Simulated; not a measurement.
# Calculated quadrupolar parameters for NaTeH₆O₆F

The cell is a Materials Project structure (computed, not necessarily an observed phase).

```
Na Te H O F
1.0
     3.05172    1.76191    4.49186
    -3.05172    1.76191    4.49186
     0.00000   -3.52382    4.49186
Na Te H O F
1 1 6 6 1
Direct
  0.62378 0.62378 0.62378
  0.99718 0.99718 0.99718
  0.98352 0.54478 0.04496
  0.54478 0.04496 0.98352
  0.04496 0.98352 0.54478
  0.20118 0.38219 0.67937
  0.38219 0.67937 0.20118
  0.67937 0.20118 0.38219
  0.93520 0.64306 0.17644
  0.64306 0.17644 0.93520
  0.17644 0.93520 0.64306
  0.02899 0.36607 0.84230
  0.36607 0.84230 0.02899
  0.84230 0.02899 0.36607
  0.44386 0.44386 0.44386
```

Atoms are numbered from 1 in the order listed; like atoms form one site, named after its first atom.

Level of theory: DFT, PBE, plane waves and PAW, scalar-relativistic, 420 eV cutoff, Γ-centred 4×4×4 k-points, Fermi–Dirac smearing 0.02 eV.

V_zz is the principal component of the electric field gradient with the largest magnitude, η = (V_xx − V_yy)/V_zz and C_Q = eQV_zz/h. Directions are in the Cartesian axes of the cell vectors above, for the atom listed; none is given where the gradient is under 0.02 or η is above 0.95.

| site | first atom | first shell | V_zz (10²¹ V/m²) | η | direction of V_zz (x, y, z) |
| --- | --- | --- | --- | --- | --- |
| Na | 1 | 6 O at 2.39–2.66 Å, 1 F at 2.42 Å | 0.15 | 0.00 | 0.00 0.00 1.00 |
| Te | 2 | 6 O at 1.95–1.96 Å | -2.89 | 0.00 | 0.00 0.00 1.00 |
| H3 | 3 | 1 O at 1.00 Å; also 1 O at 1.72 Å | 2.91 | 0.13 | -0.45 -0.39 0.81 |
| H6 | 6 | 1 O at 1.03 Å; also 1 F at 1.51 Å | 2.12 | 0.15 | 0.48 0.87 0.10 |
| O9 | 9 | 1 H at 1.00 Å, 1 Te at 1.95 Å, angle 113°; also 1 Na at 2.39 Å | -12.65 | 0.91 | 0.84 0.13 0.53 |
| O12 | 12 | 1 H at 1.03 Å, 1 Te at 1.96 Å; also 1 H at 1.72 Å, 1 Na at 2.66 Å | -11.76 | 0.93 | 0.49 -0.32 0.81 |
| F | 15 | 1 Na at 2.42 Å; also 3 H at 1.51 Å | -4.97 | 0.00 | 0.00 0.00 1.00 |

An axis of threefold or higher order runs through Na, Te and F, so V_zz lies along it and η is zero. At H3 and H6 V_zz points along its bond to O (within 2°) in each case.

Without spin–orbit coupling the gradients at and beside Te can be off by some per cent, at some sites by more. Where η is near 1 the sign of V_zz means little.

The run took 20 s of wall time (20 s of CPU time) and 0.44 GiB at its peak, on 1 thread of Arm Neoverse V1 (aarch64; 8 cores open to the job, memory cap 2.5 GiB, no GPU), a shared host with a load of 0.3 a core.
